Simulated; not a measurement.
**Band structure of TiPt**

```yaml
crystal:
  lattice:
    - [3.19200, 0.00000, 0.00000]
    - [0.00000, 3.19200, 0.00000]
    - [0.00000, 0.00000, 3.19200]
  atoms:
    - { symbol: Ti, position: [0.50000, 0.50000, 0.50000] }
    - { symbol: Pt, position: [0.00000, 0.00000, 0.00000] }
```

Atoms are numbered in the order listed.

The cell is COD entry 1523470, as deposited and not checked against the literature; nothing was relaxed.

No spin–orbit coupling, which matters for the heavy atoms here.

Level of theory: DFT, PBE, all-electron LAPW, scalar-relativistic.

Sampling and basis: a Γ-centred 10×10×10 k mesh, Fermi–Dirac smearing of 0.05 eV, basis error target 0.5 meV/atom, no spin polarisation.

Points in fractions of the reciprocal vectors of this cell: Γ (0, 0, 0), X (0, 0.5, 0), M (0.5, 0.5, 0), R (0.5, 0.5, 0.5). The path joins them by straight lines in the order Γ–X–M–Γ–R–X–R–M; legs that retrace an earlier one aren't tabulated. Energies are in eV from the Fermi level.

Task: Metal or insulator at this level of theory?

Result: No gap opens: metallic or semimetallic.

Task: Tabulate bands 25 to 31, counted from the lowest band of the run, along the path.

Result: 
| k (1/Å) | point | band 25 | band 26 | band 27 | band 28 | band 29 | band 30 | band 31 |
| --- | --- | --- | --- | --- | --- | --- | --- | --- |
| 0.00 | Γ | -2.93 | -2.93 | 0.64 | 0.64 | 2.19 | 2.19 | 2.19 |
| 0.25 |  | -2.99 | -2.86 | 0.43 | 0.70 | 1.76 | 1.76 | 2.07 |
| 0.49 |  | -3.14 | -2.68 | -0.11 | 0.73 | 0.97 | 0.97 | 1.78 |
| 0.74 |  | -3.27 | -2.48 | -0.71 | 0.07 | 0.38 | 0.38 | 1.47 |
| 0.98 | X | -3.33 | -2.38 | -1.00 | -0.69 | 0.17 | 0.17 | 1.33 |
| 1.23 |  | -2.78 | -2.72 | -0.83 | -0.62 | 0.44 | 0.64 | 1.51 |
| 1.48 |  | -3.45 | -1.76 | -0.99 | 0.14 | 0.81 | 1.49 | 1.90 |
| 1.72 |  | -2.43 | -1.03 | -0.63 | 0.71 | 0.80 | 2.16 | 2.27 |
| 1.97 | M | -1.45 | -0.84 | 0.06 | 0.06 | 1.02 | 2.12 | 2.42 |
| 2.32 |  | -2.70 | -2.31 | -0.02 | 0.61 | 0.69 | 1.76 | 2.37 |
| 2.66 |  | -3.46 | -2.96 | 0.13 | 0.31 | 0.68 | 0.84 | 2.28 |
| 3.01 |  | -3.08 | -2.78 | 0.42 | 0.64 | 1.31 | 1.33 | 2.21 |
| 3.36 | Γ | -2.93 | -2.93 | 0.64 | 0.64 | 2.19 | 2.19 | 2.19 |
| 3.79 |  | -3.20 | -2.80 | 0.52 | 0.52 | 0.79 | 1.77 | 1.77 |
| 4.21 |  | -3.81 | -3.81 | 0.52 | 0.52 | 1.21 | 1.21 | 1.59 |
| 4.64 |  | -2.87 | -2.87 | -0.38 | -0.38 | 1.81 | 1.81 | 4.33 |
| 5.06 | R | -1.92 | -1.92 | -1.39 | -1.39 | 2.18 | 2.18 | 3.89 |
| 5.41 |  | -2.91 | -1.66 | -1.13 | -0.48 | 1.82 | 2.06 | 4.62 |
| 5.76 |  | -3.83 | -1.62 | -0.98 | 0.13 | 0.86 | 1.91 | 3.35 |
| 6.11 |  | -3.06 | -2.38 | -0.84 | -0.33 | 0.21 | 1.36 | 1.64 |
| 6.46 | X | -3.33 | -2.38 | -1.00 | -0.69 | 0.17 | 0.17 | 1.33 |
| 7.85 | R | -1.92 | -1.92 | -1.39 | -1.39 | 2.18 | 2.18 | 3.89 |
| 8.09 |  | -1.74 | -1.74 | -1.40 | -0.89 | 1.96 | 2.17 | 4.38 |
| 8.34 |  | -1.42 | -1.22 | -1.22 | -0.76 | 1.51 | 2.15 | 4.81 |
| 8.59 |  | -1.44 | -0.81 | -0.46 | -0.46 | 1.15 | 2.12 | 3.22 |
| 8.83 | M | -1.45 | -0.84 | 0.06 | 0.06 | 1.02 | 2.12 | 2.42 |

The run behind this (2 atoms in its input) took 18 s on one thread (processor not recorded). The command was `dft run input.yaml --threads 1 --pin off --max-ram 2048MiB --backend cpu --events-out ev --progress --plain --runs-dir out`. The program was a development build.
